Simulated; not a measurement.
Runs of the program on YbAl3. It takes space group Pm-3m (No. 221, cubic). The conventional cell has a = 4.292 Å, b = 4.292 Å, c = 4.292 Å, α = 90.00°, β = 90.00°, γ = 90.00°. Yb (site symmetry m-3m) has 12 Al at 3.03 Å as nearest neighbours. Al (site symmetry 4/mmm) is surrounded by 4 Yb at 3.03 Å and 8 Al at 3.03 Å. The cell comes from a database or a generator and needn't be the stable form of this composition.

```tsv
task	level	cell	k mesh	cutoff (eV)	points for each segment of the path	mesh quality	gap on the mesh (eV)	pressure (GPa)	moment (μB)	relaxed volume (Å³/atom)
single point	r2SCAN50	as given	3 × 3 × 3	500	-	coarse	none	-1.3	0.26	-
relaxation of cell and atoms	revPBE+D3(BJ)	relaxed	6 × 6 × 6	420	-	not flagged	-	0.0	0.00	(a)
band structure	HSE06	as given	3 × 3 × 3	420	4	coarse	none	(b)	0.25	-
relaxation of cell and atoms	RPBE+D3(BJ)	relaxed	6 × 6 × 6	420	-	not flagged	none	0.0	0.00	14.79
relaxation of cell and atoms	RPBE+D4	relaxed	6 × 6 × 6	420	-	not flagged	none	0.0	0.00	18.13
```

Alike in all rows: potentials or basis built-in PAW; spin collinear, ferromagnetic start; smearing fermi-dirac 0.05 eV.

Task: Estimate the missing entries.

Result: (a) 17.75; (b) -1.6.

Caveats: some runs use coarse meshes; spin-orbit coupling is left out, which moves the levels of the heavy elements; the PAW data sets come from PBE, with cores solved anew for the run's functional, which leaves a small shift of forces and pressure; the plane-wave basis is chosen anew once the cell has moved, so the energies of steps on either side of that aren't comparable (some runs); without U or exact exchange the f levels are misplaced, which can close gaps and shift moments and volumes (some runs); the starting moments weren't kept (some runs); the magnetic or orbital state may not be the lowest (some runs); the thresholds are loose for stress (some runs).

A k mesh can miss the band edges, and the runs leave out spin-orbit coupling on Yb.

A gap of «none» marks a metal or a gap under the smearing width.

Wall time of the runs with 4 atoms in the input: revPBE+D3(BJ) cell relaxation, 18 s; RPBE+D4 cell relaxation, 20 s; RPBE+D3(BJ) cell relaxation, 21 s; r2SCAN50 single point, 37 s; HSE06 band structure, 3 min. They ran on 2 threads of Intel Xeon Platinum 8175M (Skylake/Cascade Lake) or Intel Xeon Platinum 8488C (Sapphire Rapids). Launch command: `dft run input.yaml --threads 2 --pin off --max-ram 5632MiB --backend cpu --events-out ev --progress --plain --runs-dir out`. The times give a sense of scale, and aren't a controlled comparison. The hosts were shared, and the program was a development build.
